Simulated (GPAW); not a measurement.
Crystal: HfN.

```
CELL_PARAMETERS angstrom
3.13391 0.00000 0.00000
-1.56695 2.71404 0.00000
0.00000 0.00000 5.41677
ATOMIC_POSITIONS crystal
Hf 0.33333 0.66667 0.25000
Hf 0.66667 0.33333 0.75000
N 0.00000 0.00000 0.50000
N 0.00000 0.00000 0.00000
```

The cell comes from a database or a generator and needn't be the stable form of this composition.

- Program: GPAW 26.7.0
- Task: relaxation of cell and atoms
- Functional: PBEsol
- Dispersion: D3
- Potentials or basis: PAW data sets generated in the run's folder for this functional
- Cutoff: 800 eV
- Basis: pw
- k mesh: 7 × 7 × 4
- Occupations: fermi-dirac, width 0.05 eV
- Spin: no spin polarisation

At the start: pressure -6.5 GPa; volume 11.52 Å³/atom.

**Question.** How do energy, volume and symmetry change on relaxing?

**Answer.** Over 3 steps the energy falls by 4.4 meV/atom and the volume is 11.25 Å³/atom (-2.3 %); space group P6_3/mmc (No. 194, to 0.05 Å).

The path:
```csv
step,energy change (eV),largest force (eV/Å),pressure (GPa),volume (Å³)
1,0.0000,0.0000,-6.48,46.07
2,-0.0076,0.0000,-5.13,45.84
3,-0.0178,0.0000,0.15,45.00
```

Final structure:
```xyz
4
Lattice="3.1104 0.0000 0.0000 -1.5552 2.6937 0.0000 0.0000 0.0000 5.3714" Properties=species:S:1:pos:R:3 pbc="T T T"
Hf    0.0000    1.7958    1.3428
Hf    1.5552    0.8979    4.0285
N     0.0000    0.0000    2.6857
N     0.0000    0.0000    0.0000
```

Caveat: the real-space grid changes only in steps as the cell moves; pairwise dispersion overbinds metals, which lowers pressure and volume.

Time and hardware: the PBEsol+D3 cell relaxation behind this (4 atoms in its input) took 1.7 min of wall time on one thread of Arm Neoverse V2. The host was shared with other jobs, which can slow a run.
